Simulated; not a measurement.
Computed with an electronic-structure code, not measured. Plane-wave DFT: an element X is put into a periodic supercell of the crystal below and the atoms relax. X is one of the candidates, and is told by the neutral defect's formation energy over the elements (uncorrected), its moments where the run had spin, and its relaxed neighbours, eight at most.

```
cell
1.0
     2.6793    1.5469    4.3715
    -2.6793    1.5469    4.3715
     0.0000   -3.0938    4.3715
Gd Ru
2 4
Direct
  0.3769 0.3769 0.3769
  0.6268 0.6268 0.6268
  0.9946 0.9946 0.9946
  0.0036 0.0036 0.4946
  0.4946 0.0036 0.0036
  0.0036 0.4946 0.0036
```

| quantity | value |
| --- | --- |
| host atoms in supercell | 24 |
| functional | PBE |
| wave cutoff | 420 eV |
| k mesh | 3, 3, 3 |
| k shift | 0, 0, 0 mesh steps |
| gaussian smearing | 0.05 eV |
| start displacement | 0 angstrom |
| electrons started on | no chosen atoms |
| candidate elements | Na, Ti, Cu, Y, In, Ba |
| found formation energy | -0.476 eV |
| found moment change of cell | -0.29 muB |
| found absolute moment of cell | 62 muB |
| found largest move from host sites | 0.078 angstrom |
| found added atom moment | 0.07 muB |

```csv
supercell vector,supercell times a (host cell vectors),supercell times b (host cell vectors),supercell times c (host cell vectors)
A,-1,1,1
B,1,-1,1
C,1,1,-1
```

```csv
change element,change kind,change place a (host cell vectors),change place b (host cell vectors),change place c (host cell vectors)
X,on Ru,0.9946,0.9946,0.9946
```

```
found neighbour element  found neighbour distance (angstrom)
                     Ru                                2.645
                     Ru                                2.645
                     Ru                                2.645
                     Ru                                2.647
                     Ru                                2.647
                     Ru                                2.647
                     Gd                                3.207
                     Gd                                3.207
```

Task: Which element is X?

Result: Ti.

Caveats: Gd without a U keeps its half-filled shell, but its 4f levels lie too near the Fermi level; the atoms kept the symmetry of the start, so a distorted state could lie lower; open f or d shells may hold a state above the lowest; the supercell is small.

Wall times: PBE single point (24 atoms), 98 s; PBE relaxation (24 atoms), 5.7 min; PBE cell relaxation (6 atoms), 7.6 min. They ran on 8 threads of Arm Neoverse V1. Launch command: `dft run input.yaml --threads 8 --pin off --max-ram 14336MiB --backend cpu --events-out ev --progress --plain --runs-dir out`. The times give a sense of scale, and aren't a controlled comparison. The machines were shared with other jobs. The program was a development build.
